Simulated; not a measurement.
The system is TlBr.

```xyz
2
Lattice="3.9800 0.0000 0.0000 0.0000 3.9800 0.0000 0.0000 0.0000 3.9800" Properties=species:S:1:pos:R:3 pbc="T T T"
Tl    0.0000    0.0000    0.0000
Br    1.9900    1.9900    1.9900
```

```yaml
Program: an electronic-structure code
Task: relaxation of cell and atoms
Functional: revPBE
Potentials_or_basis: all-electron LAPW, scalar-relativistic
Basis_error_allowed: 0.001 eV/atom
k_mesh: 7 × 7 × 7
Occupations: fermi-dirac, width 0.05 eV
Spin: no spin polarisation
```

At the start: volume 31.52 Å³/atom.

**Question.** Where does the relaxation end?

**Answer.** Over 5 steps the energy falls by 32.5 meV/atom and the volume is 35.90 Å³/atom (+13.9 %); space group Pm-3m (No. 221, to 0.05 Å).

The path:
```tsv
step	energy change (eV)	largest force (eV/Å)	volume (Å³)
1	0.0000	0.0000	63.04
2	-0.0494	0.0000	67.29
3	-0.0641	0.0000	70.85
4	-0.0649	0.0000	71.81
5	-0.0649	0.0000	71.81
```

Final structure:
```yaml
crystal:
  lattice:
    - [4.15646, 0.00000, 0.00000]
    - [0.00000, 4.15646, 0.00000]
    - [0.00000, 0.00000, 4.15646]
  atoms:
    - { symbol: Tl, position: [0.00000, 0.00000, 0.00000] }
    - { symbol: Br, position: [0.50000, 0.50000, 0.50000] }
```

Caveat: the volume moved by +14 % from the deposited cell, more than functionals usually miss.

The revPBE cell relaxation behind this (2 atoms in its input) took 21 s of wall time on one thread of Arm Neoverse V1, with a peak memory of 0.28 GiB. The command was `dft run input.yaml --threads 1 --pin off --max-ram 3072MiB --backend cpu --events-out ev --progress --plain --runs-dir out`. The host was shared with other jobs. The program was a development build.
